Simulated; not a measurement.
**CaGa4 under changes of volume**

One of the cells (19.904 Å³/atom); the others are scaled copies at fixed shape and fractional positions:

```
Ga Ca
1.0
    -2.16385    2.16385    5.31362
     2.16385   -2.16385    5.31362
     2.16385    2.16385   -5.31362
Ga Ca
4 1
Direct
  0.61527 0.61527 0.00000
  0.38473 0.38473 0.00000
  0.75000 0.25000 0.50000
  0.25000 0.75000 0.50000
  0.00000 0.00000 0.00000
```

The cell comes from a database or a generator and needn't be the stable form of this composition.

- Program: an electronic-structure code
- Functional: PBE
- Potentials or basis: built-in PAW
- Cutoff: 420 eV (not typed: the program's choice for these potentials)
- k mesh: 9 × 9 × 9
- Occupations: fermi-dirac, width 0.05 eV
- Spin: no spin polarisation

```tsv
volume (Å³/atom)	energy over the lowest point (meV/atom)	pressure (GPa)	largest force (eV/Å)
18.710	38.56	6.7	0.185
19.108	?	?	?
19.506	13.20	3.6	0.121
19.904	5.86	2.3	0.092
20.302	1.56	1.2	0.066
20.700	0.00	0.1	0.041
21.098	0.89	-0.8	0.020
```

Q: What does the run at 19.108 Å³/atom give?

A: Energy over the lowest point 23.96 meV/atom; pressure 5.1 GPa; largest force 0.152 eV/Å.

Worked out: A Birch-Murnaghan fit of order 3 (a polynomial in V^(-2/3)) to the other rows has its minimum at 20.75 Å³/atom with B0 = V·E''(V) = 51 GPa and B' = 4.8 at fixed shape and positions, which overstates the stiffness. It gives 23.97 meV/atom at 19.108 Å³/atom, against the run's 23.96, and -dE/dV = 5.1 GPa, against 5.1.

Energies are extrapolated to zero smearing.

Cost: 7 timed runs behind this (PBE single point; inputs of 5 atoms) took 6.3 to 11 s of wall time each (median 8.4 s), on 2 threads of Arm Neoverse V2. Launch command: `dft run input.yaml --threads 2 --pin off --max-ram 5120MiB --backend cpu --events-out ev --progress --plain --runs-dir out`. The hosts were shared with other jobs. The program was a development build.
